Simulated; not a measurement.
# NiTe (P6_3/mmc): one cell under locks on the spin (series 2), part 2 of 3

What does it cost to force the spins of NiTe (P6_3/mmc) into other sizes and orders? Cell and atoms stay fixed.

DFT PBEsol+U (U_eff = 2 eV on Ni d), plane waves, PAW. Earlier steps stand in the parts before.

**4. Site moments held (series factor 0.6; the input gives the size)**

input.yaml

```yaml
crystal:
  lattice:
    - [3.95699875, 0.0, 0.0]
    - [-1.97849938, 3.42686144, 0.0]
    - [0.0, 0.0, 5.35399979]
  atoms:
    - { symbol: Ni, position: [0.0, 0.0, 0.0], spin: 1.2 }
    - { symbol: Ni, position: [0.0, 0.0, 0.5], spin: 1.2 }
    - { symbol: Te, position: [0.3333333333, 0.6666666667, 0.25] }
    - { symbol: Te, position: [0.6666666667, 0.3333333333, 0.75] }
basis:
  ecutwfc: 420
  ecutrho_ratio: 4
kpoints:
  mp_grid: { grid: [6, 6, 4] }
hamiltonian:
  xc: pbesol
  hubbard:
    sites: [{ site: 0, l: d, u_eff: 2.0 }, { site: 1, l: d, u_eff: 2.0 }]
scf:
  occupations: { method: gaussian, width: 0.05 }
  lower_state_search: "off"
  max_iter: 150
output:
  forces: true
  stress: true
  eigenvalues: true
  populations: true
  hubbard: { sites: [{ site: 0, l: d }, { site: 1, l: d }] }
magnetization:
  spin_polarized: true
  spin_locking: { lock_spins: true }
```

The lock stays on to the end, so the result is a constrained state.

Launch:

```sh
$ dft run input.yaml --threads 2 --pin off --max-ram 3072MiB --backend cpu --events-out ev --progress --plain --runs-dir out
```

The program printed:

```text
Warning: output.stress: scf.convergence.dr2_threshold = 1e-7 eV (the SCF's general default) is looser than the 4e-10 eV advised for a printed stress (1e-10 eV for each atom of the cell: 4). What an SCF threshold leaves in a stress goes as its square root, and in the free energy as the threshold itself, and one threshold admits the most on a small cell: of the crystals measured, under no hybrid functional and no lock of the moments, on runs that ended without the residual-converged pass, on stresses that held no estimate of that error, the worst erred by over 100 MPa in a component at 1e-7 eV an atom and by under 5 at 1e-10. Set scf.convergence.dr2_threshold to 4e-10 eV or tighter. The threshold is an SCF's pass mark: one that does not reach it within its budget of iterations ends unconverged, or closes short of it on a stop that the run arms, and scf.convergence.dr2_threshold's page says what that costs each kind of run
Warning: output.stress: the lock of the moments that magnetization.spin_locking holds to the close lets an SCF meet its threshold on dr2 anywhere within the lock's freeze window, and the stress can move with the moments there: no threshold on dr2 bounds that. The window is the square root of the freeze energy over magnetization.spin_locking.lambda. Set magnetization.spin_locking.freeze_energy_tol to 1e-7 of magnetization.spin_locking.lambda or tighter (1e-7 eV at magnetization.spin_locking.lambda's default), and hold the SCF's own gates tight with it: the threshold on dr2 and, on a non-collinear run, whose gate on the magnetisation can be let go, scf.convergence.magnetization_residual_energy_tol, under 2e-7 eV over the cell's volume in cubic angstroms (a run under these bars is not thereby shown to hold its stress)
Warning: RAYON_NUM_THREADS=2 ignored (pool sized by the plan → 2); use --threads N
Ni: projections on atomic orbitals take those of the free atom [Ne] 3s2 3p6 3d8 4s2, of charge +0.00 (hamiltonian.pseudopotentials.projection_atoms); the dataset's partial waves leave at most 1.6e-6 of an orbital's norm unspanned inside its sphere
Te: projections on atomic orbitals take those of the free atom [Kr] 4d10 5s2 5p4, of charge +0.00 (hamiltonian.pseudopotentials.projection_atoms); the dataset's partial waves leave at most 7.8e-6 of an orbital's norm unspanned inside its sphere
Engine: dft, aarch64-unknown-linux-gnu
Pseudopotentials: kind: paw
Pseudopotential: Ni, paw, valence charge 18, recommended cutoff 420 eV (normal), Ni.paw
Pseudopotential: Te, paw, valence charge 16, recommended cutoff 420 eV (normal), Te.paw
Functional definition: PBEsol
  exchange = pbesol_x
  correlation = pbesol_c
Crystal: 4 atoms, lattice volume = 72.601 Å³
Basis set: ecut = 420 eV, 1421 PW (Γ), exchange–correlation on 54×54×72 points (8 copies of the dense FFT grid, shifted against one another)
Bands: 43, of which v1, the nominal top of the filled ones, is band 34 counted from 1 (33 counted from 0)
Symmetry: 24 space group operations
Space group: P63/mmc (ITA 194), of the structure as read, at distance tolerance 4.2e-5 Å
Magnetic group: BNS 194.263 (UNI 1493), of the structure as read, at distance tolerance 4.2e-5 Å
k-points: 21 of 144
Non-local potential: Ni, projectors of the file, l = 0: 3, l = 1: 2, l = 2: 3, l = 3: 1
Non-local potential: Te, projectors of the file, l = 0: 2, l = 1: 2, l = 2: 2, l = 3: 2
PAW form: soft (Blöchl's): semilocal exchange-correlation on the pseudo side does not see the compensation charge
PAW frozen core: Ni, regenerated for the run's functional, and the local potential with it (the file was generated under x = pbe(κ = 0.804, μ = 0.2195149727645171), c = pbe(β = 0.06672455060314922))
PAW frozen core: Te, regenerated for the run's functional, and the local potential with it (the file was generated under x = pbe(κ = 0.804, μ = 0.2195149727645171), c = pbe(β = 0.06672455060314922))
PAW one-centre angular grid: Ni, 590 points (default); XC on 64 Gauss nodes
PAW one-centre angular grid: Te, 590 points (default); XC on 64 Gauss nodes
Initial density: superposition of atomic densities (chi_scale 0.1, normalization cell)
Starting moments: Σ|m| = 2.4 μB on 2 of 4 sites
Initial wavefunctions: pseudopotential atomic-orbital guess
Functional: x = pbesol(κ = 0.804, μ = 0.12345679012345678), c = pbesol(β = 0.046)
SCF iter   1: F=-25393.507746 eV  HF=-25414.756206 eV  |F-HF|=2.12e1  |Δ(HF+E_count)|=         —  Δρ=1.62e-1 (↑3.30e-2 ↓1.62e-1)  dr2=2.46e1  dr2_m=3.03e0  M=0.613 μB ∫|m|=0.620 μB  β_m=0.30  ethr=3.10e-3  ⟨swp⟩=7.4  Hψ=7120  notcnv=0  defer=1
preconditioner: auto → Resta (q_TF=auto, 2.699 Å⁻¹)  ε∞=6.6  [insulator: Δε(μ)=0.058 eV  Ē_g=10.383 eV  σ=0.050 eV  W_gap=0.54  n_scr=22 (ndim 8)  ℏωp=24.7 eV  f_vac=0.000  D(μ)=1.42/eV (n_scr^D=8)  ε∞_Penn≈6.6]
spin=Collinear: Resta preconditioning applied to the charge; magnetization (m = ρ↑ − ρ↓) channel mixes plain (no charge-response kernel on spin).
SCF iter   2: F=-25409.613983 eV  HF=-25412.199785 eV  |F-HF|=2.59e0  |Δ(HF+E_count)|=    2.56e0  Δρ=4.28e-2 (↑3.68e-2 ↓4.28e-2)  dr2=1.95e0  dr2_m=3.47e-2  M=1.686 μB ∫|m|=1.814 μB  β_m=0.28  ethr=3.10e-3  ⟨swp⟩=3.3  Hψ=4046  notcnv=0  defer=162
preconditioner: auto → Kerker (q_TF=auto, 2.699 Å⁻¹)  [metal: Δε(μ)=0.002 eV  Ē_g=9.392 eV  σ=0.050 eV  W_gap=0.02  n_scr=22 (ndim 8)  ℏωp=24.7 eV  f_vac=0.000  D(μ)=5.68/eV (n_scr^D=60)]
spin=Collinear: Kerker preconditioning applied to the charge; magnetization (m = ρ↑ − ρ↓) channel mixes plain (no charge-response kernel on spin).
SCF iter   3: F=-25410.612523 eV  HF=-25411.783743 eV  |F-HF|=1.17e0  |Δ(HF+E_count)|=   4.16e-1  Δρ=3.30e-2 (↑1.28e-2 ↓3.30e-2)  dr2=1.61e0  dr2_m=2.23e-1  M=1.145 μB ∫|m|=1.348 μB  β_m=0.43  ethr=2.86e-3  ⟨swp⟩=2.2  Hψ=2867  notcnv=0  defer=148
SCF iter   4: F=-25411.585225 eV  HF=-25411.781715 eV  |F-HF|=1.96e-1  |Δ(HF+E_count)|=   2.03e-3  Δρ=3.35e-2 (↑7.38e-3 ↓3.35e-2)  dr2=3.38e-1  dr2_m=2.35e-1  M=1.889 μB ∫|m|=2.019 μB  β_m=0.55  ethr=2.37e-3  ⟨swp⟩=2.1  Hψ=2174  notcnv=0  defer=153
SCF iter   5: F=-25411.394429 eV  HF=-25411.624333 eV  |F-HF|=2.30e-1  |Δ(HF+E_count)|=   1.57e-1  Δρ=2.07e-2 (↑6.88e-3 ↓2.07e-2)  dr2=2.70e-1  dr2_m=3.90e-2  M=1.830 μB ∫|m|=1.941 μB  β_m=0.73  ethr=4.97e-4  ⟨swp⟩=1.9  Hψ=2167  notcnv=0  defer=151
SCF iter   6: F=-25411.516945 eV  HF=-25411.526826 eV  |F-HF|=9.88e-3  |Δ(HF+E_count)|=   9.75e-2  Δρ=5.07e-3 (↑5.07e-3 ↓4.44e-3)  dr2=1.79e-2  dr2_m=1.20e-2  M=1.682 μB ∫|m|=1.794 μB  β_m=0.86  ethr=3.97e-4  ⟨swp⟩=2.0  Hψ=2323  notcnv=0  defer=151
SCF iter   7: F=-25411.512057 eV  HF=-25411.526039 eV  |F-HF|=1.40e-2  |Δ(HF+E_count)|=   7.87e-4  Δρ=6.25e-3 (↑2.16e-3 ↓6.25e-3)  dr2=2.03e-2  dr2_m=1.09e-2  M=1.688 μB ∫|m|=1.799 μB  β_m=0.86  ethr=2.63e-5  ⟨swp⟩=2.0  Hψ=2660  notcnv=0  defer=147
SCF iter   8: F=-25411.527919 eV  HF=-25411.532831 eV  |F-HF|=4.91e-3  |Δ(HF+E_count)|=   6.79e-3  Δρ=3.60e-3 (↑8.59e-4 ↓3.60e-3)  dr2=6.67e-3  dr2_m=3.06e-3  M=1.730 μB ∫|m|=1.835 μB  β_m=0.93  ethr=2.63e-5  ⟨swp⟩=1.0  Hψ=1671  notcnv=0  defer=147
SCF iter   9: F=-25411.543453 eV  HF=-25411.543459 eV  |F-HF|=5.88e-6  |Δ(HF+E_count)|=   1.06e-2  Δρ=1.19e-4 (↑9.09e-5 ↓1.19e-4)  dr2=3.14e-5  dr2_m=1.68e-6  M=1.771 μB ∫|m|=1.871 μB  β_m=0.90  ethr=9.81e-6  ⟨swp⟩=1.4  Hψ=1745  notcnv=0  defer=147
SCF iter  10: F=-25411.542792 eV  HF=-25411.542798 eV  |F-HF|=6.16e-6  |Δ(HF+E_count)|=   6.61e-4  Δρ=1.28e-4 (↑2.42e-5 ↓1.28e-4)  dr2=9.16e-6  dr2_m=3.11e-6  M=1.771 μB ∫|m|=1.870 μB  β_m=0.95  ethr=4.62e-8  ⟨swp⟩=2.0  Hψ=2749  notcnv=0  defer=147
[... 2 lines left out ...]
Constraint outer step 1 at iter 12: max|Δm| = 3.38e-1 μB  λ_eff = 1.000 eV/μB²  [c0 t0: gradient δμ = -6.760e-1 eV/μB]
[... 9 lines left out ...]
Constraint outer step 2 at iter 20: max|Δm| = 1.57e-1 μB  λ_eff = 1.000 eV/μB²  [c0 t0: secant δμ = -5.881e-1 eV/μB]
[... 3 lines left out ...]
SCF iter  23: F=-25411.011306 eV  HF=-25411.023714 eV  |F-HF|=1.24e-2  |Δ(HF+E_count)|=   2.85e-2  Δρ=1.02e-2 (↑6.32e-3 ↓1.02e-2)  dr2=2.55e-2  dr2_m=4.40e-2  M=2.498 μB ∫|m|=2.653 μB  β_m=0.38  ethr=3.29e-4  ⟨swp⟩=2.0  Hψ=2354  notcnv=0  defer=139
SCF iter  24: F=-25410.942235 eV  HF=-25410.942455 eV  |F-HF|=2.20e-4  |Δ(HF+E_count)|=   8.13e-2  Δρ=2.99e-3 (↑2.71e-3 ↓2.99e-3)  dr2=2.19e-3  dr2_m=4.87e-3  M=2.408 μB ∫|m|=2.582 μB  β_m=0.62  ethr=3.76e-5  ⟨swp⟩=1.4  Hψ=1893  notcnv=0  defer=139
SCF iter  25: F=-25410.917295 eV  HF=-25410.917259 eV  |F-HF|=3.63e-5  |Δ(HF+E_count)|=   2.52e-2  Δρ=1.15e-3 (↑1.15e-3 ↓9.66e-4)  dr2=3.39e-4  dr2_m=5.86e-4  M=2.383 μB ∫|m|=2.565 μB  β_m=0.79  ethr=3.23e-6  ⟨swp⟩=1.9  Hψ=2063  notcnv=0  defer=139
SCF iter  26: F=-25410.902166 eV  HF=-25410.902237 eV  |F-HF|=7.17e-5  |Δ(HF+E_count)|=   1.50e-2  Δρ=4.65e-4 (↑1.63e-4 ↓4.65e-4)  dr2=1.16e-4  dr2_m=5.89e-5  M=2.382 μB ∫|m|=2.564 μB  β_m=0.90  ethr=4.99e-7  ⟨swp⟩=2.0  Hψ=2984  notcnv=0  defer=139
SCF iter  27: F=-25410.898249 eV  HF=-25410.898273 eV  |F-HF|=2.43e-5  |Δ(HF+E_count)|=   3.96e-3  Δρ=1.49e-4 (↑4.55e-5 ↓1.49e-4)  dr2=2.40e-5  dr2_m=2.02e-6  M=2.379 μB ∫|m|=2.562 μB  β_m=0.83  ethr=1.70e-7  ⟨swp⟩=1.4  Hψ=1793  notcnv=0  defer=139
SCF iter  28: F=-25410.898296 eV  HF=-25410.898299 eV  |F-HF|=2.30e-6  |Δ(HF+E_count)|=   2.52e-5  Δρ=7.84e-5 (↑1.60e-5 ↓7.84e-5)  dr2=3.51e-6  dr2_m=9.90e-7  M=2.376 μB ∫|m|=2.560 μB  β_m=0.92  ethr=3.53e-8  ⟨swp⟩=2.0  Hψ=1978  notcnv=0  defer=139
SCF iter  29: F=-25410.898703 eV  HF=-25410.898703 eV  |F-HF|=2.15e-8  |Δ(HF+E_count)|=   4.04e-4  Δρ=7.39e-6 (↑3.14e-6 ↓7.39e-6)  dr2=4.96e-8  dr2_m=8.87e-9  M=2.377 μB ∫|m|=2.560 μB  β_m=0.91  ethr=1.47e-10  ⟨swp⟩=8.6  Hψ=8111  notcnv=0
iter 30 did not close the SCF: its close was put off for a magnetic moment that had not settled (scf_convergence_deferred on its scf_iter line)
SCF iter  30: F=-25410.898741 eV  HF=-25410.898741 eV  |F-HF|=4.74e-8  |Δ(HF+E_count)|=   3.78e-5  Δρ=9.91e-6 (↑2.03e-6 ↓9.91e-6)  dr2=6.55e-8  dr2_m=1.98e-8  M=2.377 μB ∫|m|=2.560 μB  β_m=0.96  ethr=7.30e-11  ⟨swp⟩=2.0  Hψ=5849  notcnv=0
SCF iter  31: F=-25410.898708 eV  HF=-25410.898708 eV  |F-HF|=2.78e-9  |Δ(HF+E_count)|=   3.32e-5  Δρ=2.49e-6 (↑6.65e-7 ↓2.49e-6)  dr2=5.01e-9  dr2_m=1.07e-9  M=2.376 μB ∫|m|=2.560 μB  ethr=7.30e-11  ⟨swp⟩=2.0  Hψ=4696  notcnv=0
SCF 1 converged in 31 iterations: F = -25410.898708 eV  dr2 = 5.01e-9
this state was not tested for a lower state beside it, because a magnetisation constraint still acts at the end of the SCF (magnetization_constraint; see scf.lower_state_search)
SCF converged after 31 iterations
Magnetization: 2.3765 μB (35.1882 up, 32.8118 down)
Absolute magnetization: 2.5563 μB (∫|ρ↑−ρ↓|, with the PAW one-centre terms)
Spin contamination: 0.2040 ħ² per cell (⟨S²⟩ above its minimum at these occupations)
Per-site moments (μB) at R_I (Å): [(1.197493813187143, 1.0922188219985671), (1.1974938131871429, 1.0922188219985671), (0.017862413659362385, 1.0922188219985671), (0.017862413659362572, 1.0922188219985671)]
--- Magnetisation constraints (ε_frz = 1.0e-4 eV) ---
  site  kind      target   achieved (μB)  |Δ|max (μB)  g (eV/μB)  λ_eff  esc  ok   flags
  0     per_site  +1.2000  +1.1975        2.51e-3      -1.27e0    1.000  0    yes
  1     per_site  +1.2000  +1.1975        2.51e-3      -1.27e0    1.000  0    yes
Free energy (F): -25410.898708 eV
Harris-Foulkes:  -25410.898708 eV  (|F-HF|=2.78e-9)
Internal energy: -25410.894113 eV  (E = F + TS)
E sigma→0 (E₀):  -25410.896410 eV
Entropy (-TS):   -0.004594 eV (-1.149 meV/atom)
Fermi energy:    15.007722 eV
--- Per-component energies (eV) ---
  E_band       = -1067.178995
  E_kinetic    = 932.035328
  E_local      = -10275.075211  (includes V_loc(G=0)·N_el)
  E_nonlocal   = 670.849237
  E_hartree    = 4937.838124
  E_xc         = -416.637716
  E_vxc        = -428.351371  (∫ρ·V_xc dr)
  E_hubbard    = 1.523535  (on-site DFT+U / exact-exchange correction)
  E_vhub       = -14.514163  (the Hubbard potential's part of the band-sum identity)
  E_paw        = -12369.651679  (= ΣΔE_a)
  E_vpaw       = -1824.768767  (= ΣTr[D̂ρ^β])
  E_aug_tail   = 0.000715  (compensation charges beyond the density's cutoff)
  E_constr_dc  = -3.039552  (∫m·b dr)
  E_ewald      = -8892.920617
  E_core_change = 1.144208  (= ΣΔE_core)
  E_smearing   = -0.004594  (= −TS)
  E_closure    = -0.000036  (closes the sum)
  E_penalty    = 0.006385  (constraint; not in F)
  Σ components = -25410.898708   (vs F -25410.898708, Δ=0.00e0)
--- Forces (eV/Å), atoms counted from 1 ---
  atom   1  Ni     0.00000000     0.00000000     0.00000000
  atom   2  Ni     0.00000000    -0.00000000     0.00000000
  atom   3  Te     0.00000000     0.00000000     0.00000000
  atom   4  Te    -0.00000000    -0.00000000     0.00000000
  max |Σ_I F_I| component: 5.78e-19 eV/Å
--- Stress (GPa, compression-positive) ---
        4.582702       0.000000       0.000000
        0.000000       4.582702       0.000000
        0.000000       0.000000       4.448094
  P = ⅓ Tr σ = 4.5378 GPa (45.378 kbar)
--- Band table (eV; the first three rows and the last of 42) ---
  k-point 0 ↑: bands = ["-90.5100", "-90.5060", "-51.1131", "-51.1131", "-51.1086", "-51.1086", "-50.9612", "-50.9108", "-22.4083", "-22.4083", "-22.3964", "-22.3939", "-22.3939", "-22.3939", "-22.3931", "-22.3931", "-22.3878", "-22.3878", "0.4670", "3.7458", "7.3649", "8.3300", "8.3300", "9.0762", "9.5130", "9.5130", "9.5660", "9.5660", "10.2971", "10.2971", "11.6882", "13.7222", "13.7222", "14.9117", "14.9117", "16.2593", "16.8293", "17.5419", "19.8508", "19.8508", "21.5004", "21.5004", "22.5581"]
  k-point 1 ↑: bands = ["-90.5094", "-90.5065", "-51.1124", "-51.1124", "-51.1092", "-51.1092", "-50.9540", "-50.9183", "-22.4068", "-22.4068", "-22.3969", "-22.3969", "-22.3960", "-22.3943", "-22.3918", "-22.3918", "-22.3877", "-22.3877", "0.7621", "2.8760", "8.4398", "8.4750", "8.4750", "9.2381", "9.3073", "9.3073", "9.6564", "9.6564", "10.1554", "10.1554", "11.6000", "14.0411", "14.0411", "14.6361", "14.8614", "14.8614", "17.3047", "18.2371", "19.4801", "19.4801", "20.3704", "20.3704", "21.5182"]
  k-point 2 ↑: bands = ["-90.5079", "-90.5079", "-51.1108", "-51.1108", "-51.1108", "-51.1108", "-50.9362", "-50.9362", "-22.4024", "-22.4024", "-22.4024", "-22.4024", "-22.3951", "-22.3951", "-22.3892", "-22.3892", "-22.3892", "-22.3892", "1.6168", "1.6168", "8.8598", "8.8598", "8.8598", "8.8598", "9.4283", "9.4283", "9.8868", "9.8868", "9.8868", "9.8868", "12.4267", "12.4267", "14.5874", "14.5874", "14.5874", "14.5874", "18.2575", "18.2575", "19.4204", "19.4204", "19.4204", "19.4204", "20.9766"]
  k-point 20 ↓: bands = ["-86.5610", "-86.5610", "-47.1708", "-47.1708", "-47.1707", "-47.1707", "-47.0909", "-47.0909", "-22.3951", "-22.3951", "-22.3901", "-22.3901", "-22.3785", "-22.3785", "-22.3773", "-22.3773", "-22.3772", "-22.3772", "3.2494", "3.2494", "8.7976", "8.7976", "9.3105", "9.3105", "12.6442", "12.6442", "13.1754", "13.1754", "13.2461", "13.2461", "13.7823", "13.7823", "14.8024", "14.8024", "17.6713", "17.6713", "20.6006", "20.6006", "21.2043", "21.2043", "22.7593", "22.7593", "23.4027"]
Occupation matrices written to <dir>
--- Löwdin populations: 4 sites ---
  site symbol       q [e]    m [muB]
     0     Ni     17.4841     1.0741
     1     Ni     17.4841     1.0741
     2     Te     16.2447     0.1282
     3     Te     16.2447     0.1282
  spilling = 0.007978 (of n_electrons = 68.000000)
--- Occupation matrices: 2 shells (run DFT+U table (all-electron-ortho-atomic); ε = 1.79e-3) ---
  Ni0 d_3D: site group D3d (-3m)
  Ni0 d_3D up     Tr n = 4.9082  λ = 0.974 0.974 0.982 0.990 0.990  [2× xz 0.26 Eg(1.00) | z2 1.00 A1g(1.00) | 2× x2-y2 0.26 Eg(1.00)]
  Ni0 d_3D dn     Tr n = 3.8724  λ = 0.529 0.529 0.916 0.949 0.949  [2× xz 0.29 Eg(1.00) | z2 1.00 A1g(1.00) | 2× x2-y2 0.29 Eg(1.00)]
  Ni1 d_3D: site group D3d (-3m)
  Ni1 d_3D up     Tr n = 4.9082  λ = 0.974 0.974 0.982 0.990 0.990  [2× xz 0.26 Eg(1.00) | z2 1.00 A1g(1.00) | 2× x2-y2 0.26 Eg(1.00)]
  Ni1 d_3D dn     Tr n = 3.8724  λ = 0.529 0.529 0.916 0.949 0.949  [2× xz 0.29 Eg(1.00) | z2 1.00 A1g(1.00) | 2× x2-y2 0.29 Eg(1.00)]
  Tr n, λ and their labels are of the run-group-symmetrised matrices; stabiliser: 24 of 48 elements of G0×{1,Θ} (closed), max defect 3.4e-15 at τ = 3.8e-4
```

It took 15 s on 2 threads of Arm Neoverse V1, shared host; peak memory 0.47 GiB.

End state: no gap, pressure 4.5 GPa, moments in spheres Ni 1.20 μB, largest force component 0.00 eV/Å, 24 symmetry operations imposed.

The shells' filling, with natural orbitals sorted by occupation:

| shell | channel | electrons | over 0.8 | 0.2 to 0.8 | under 0.2 |
| --- | --- | --- | --- | --- | --- |
| Ni 3d (atom 1) | up | 4.91 | 5 | 0 | 0 |
| Ni 3d (atom 1) | down | 3.87 | 3 | 2 | 0 |

**5. Ferromagnetic start, free, default search**

Changes to input.yaml since step 4:

```diff
@@ -6,4 +6,4 @@
   atoms:
-    - { symbol: Ni, position: [0.0, 0.0, 0.0], spin: 1.2 }
-    - { symbol: Ni, position: [0.0, 0.0, 0.5], spin: 1.2 }
+    - { symbol: Ni, position: [0.0, 0.0, 0.0], spin: 2.0 }
+    - { symbol: Ni, position: [0.0, 0.0, 0.5], spin: 2.0 }
     - { symbol: Te, position: [0.3333333333, 0.6666666667, 0.25] }
@@ -21,4 +21,2 @@
   occupations: { method: gaussian, width: 0.05 }
-  lower_state_search: "off"
-  max_iter: 150
 output:
@@ -31,2 +29 @@
   spin_polarized: true
-  spin_locking: { lock_spins: true }
```

Launch:

```sh
$ dft run input.yaml --threads 2 --pin off --max-ram 3072MiB --backend cpu --events-out ev --progress --plain --runs-dir out
```

The program printed, cut to the lines that bear on the results:

```text
Warning: RAYON_NUM_THREADS=2 ignored (pool sized by the plan → 2); use --threads N
Ni: projections on atomic orbitals take those of the free atom [Ne] 3s2 3p6 3d8 4s2, of charge +0.00 (hamiltonian.pseudopotentials.projection_atoms); the dataset's partial waves leave at most 1.6e-6 of an orbital's norm unspanned inside its sphere
[...]
  Ni0 d_3D dn     Tr n = 4.4591  λ = 0.809 0.809 0.923 0.959 0.959  [2× xz 0.29 Eg(1.00) | z2 1.00 A1g(1.00) | 2× x2-y2 0.29 Eg(1.00)]
  Ni1 d_3D: site group D3d (-3m)
  Ni1 d_3D up     Tr n = 4.5497  λ = 0.847 0.847 0.930 0.962 0.962  [2× xz 0.26 Eg(1.00) | z2 1.00 A1g(1.00) | 2× x2-y2 0.26 Eg(1.00)]
  Ni1 d_3D dn     Tr n = 4.4591  λ = 0.809 0.809 0.923 0.959 0.959  [2× xz 0.29 Eg(1.00) | z2 1.00 A1g(1.00) | 2× x2-y2 0.29 Eg(1.00)]
  Tr n, λ and their labels are of the run-group-symmetrised matrices; stabiliser: 24 of 48 elements of G0×{1,Θ} (closed), max defect 3.5e-15 at τ = 2.6e-5
```

It took 61 s on 2 threads of Arm Neoverse V1, shared host; peak memory 0.68 GiB.

Result: no gap, pressure -3.1 GPa, moments in spheres Ni 0.10 μB, largest force component 0.00 eV/Å, 24 symmetry operations imposed.

The shells' filling, with natural orbitals sorted by occupation:

| shell | channel | electrons | over 0.8 | 0.2 to 0.8 | under 0.2 |
| --- | --- | --- | --- | --- | --- |
| Ni 3d (atom 1) | up | 4.55 | 5 | 0 | 0 |
| Ni 3d (atom 1) | down | 4.46 | 5 | 0 | 0 |

**6. Total moment held at first, then free, 2.00 μB per cell**

Changes to input.yaml since step 5:

```diff
@@ -6,4 +6,4 @@
   atoms:
-    - { symbol: Ni, position: [0.0, 0.0, 0.0], spin: 2.0 }
-    - { symbol: Ni, position: [0.0, 0.0, 0.5], spin: 2.0 }
+    - { symbol: Ni, position: [0.0, 0.0, 0.0], spin: 1.0 }
+    - { symbol: Ni, position: [0.0, 0.0, 0.5], spin: 1.0 }
     - { symbol: Te, position: [0.3333333333, 0.6666666667, 0.25] }
@@ -21,2 +21,4 @@
   occupations: { method: gaussian, width: 0.05 }
+  lower_state_search: "off"
+  max_iter: 150
 output:
@@ -29 +31,3 @@
   spin_polarized: true
+  initial_magnetization: 2.0
+  spin_locking: { lock_magnetization: soft, n_iters: 12 }
```

The lock is temporary (n_iters 12) and is released on the way.

Launch:

```sh
$ dft run input.yaml --threads 2 --pin off --max-ram 3072MiB --backend cpu --events-out ev --progress --plain --runs-dir out
```

The program printed, cut to the lines that bear on the results:

```text
Warning: output.stress: scf.convergence.dr2_threshold = 1e-7 eV (the SCF's general default) is looser than the 4e-10 eV advised for a printed stress (1e-10 eV for each atom of the cell: 4). What an SCF threshold leaves in a stress goes as its square root, and in the free energy as the [...]
Warning: RAYON_NUM_THREADS=2 ignored (pool sized by the plan → 2); use --threads N
[...]
  Ni0 d_3D up     Tr n = 4.5497  λ = 0.847 0.847 0.930 0.962 0.962  [2× xz 0.26 Eg(1.00) | z2 1.00 A1g(1.00) | 2× x2-y2 0.26 Eg(1.00)]
  Ni0 d_3D dn     Tr n = 4.4591  λ = 0.809 0.809 0.923 0.959 0.959  [2× xz 0.29 Eg(1.00) | z2 1.00 A1g(1.00) | 2× x2-y2 0.29 Eg(1.00)]
  Ni1 d_3D: site group D3d (-3m)
  Ni1 d_3D up     Tr n = 4.5497  λ = 0.847 0.847 0.930 0.962 0.962  [2× xz 0.26 Eg(1.00) | z2 1.00 A1g(1.00) | 2× x2-y2 0.26 Eg(1.00)]
  Ni1 d_3D dn     Tr n = 4.4591  λ = 0.809 0.809 0.923 0.959 0.959  [2× xz 0.29 Eg(1.00) | z2 1.00 A1g(1.00) | 2× x2-y2 0.29 Eg(1.00)]
  Tr n, λ and their labels are of the run-group-symmetrised matrices; stabiliser: 24 of 48 elements of G0×{1,Θ} (closed), max defect 3.4e-15 at τ = 1.2e-4
```

Wall time 11 s (2 threads of Arm Neoverse V1, shared host); peak memory 0.47 GiB.

Result: no gap, pressure -3.1 GPa, moments in spheres Ni 0.10 μB, largest force component 0.00 eV/Å, 24 symmetry operations imposed.

The shells' filling, with natural orbitals sorted by occupation:

| shell | channel | electrons | over 0.8 | 0.2 to 0.8 | under 0.2 |
| --- | --- | --- | --- | --- | --- |
| Ni 3d (atom 1) | up | 4.55 | 5 | 0 | 0 |
| Ni 3d (atom 1) | down | 4.46 | 5 | 0 | 0 |

[end of part 2 of 3]
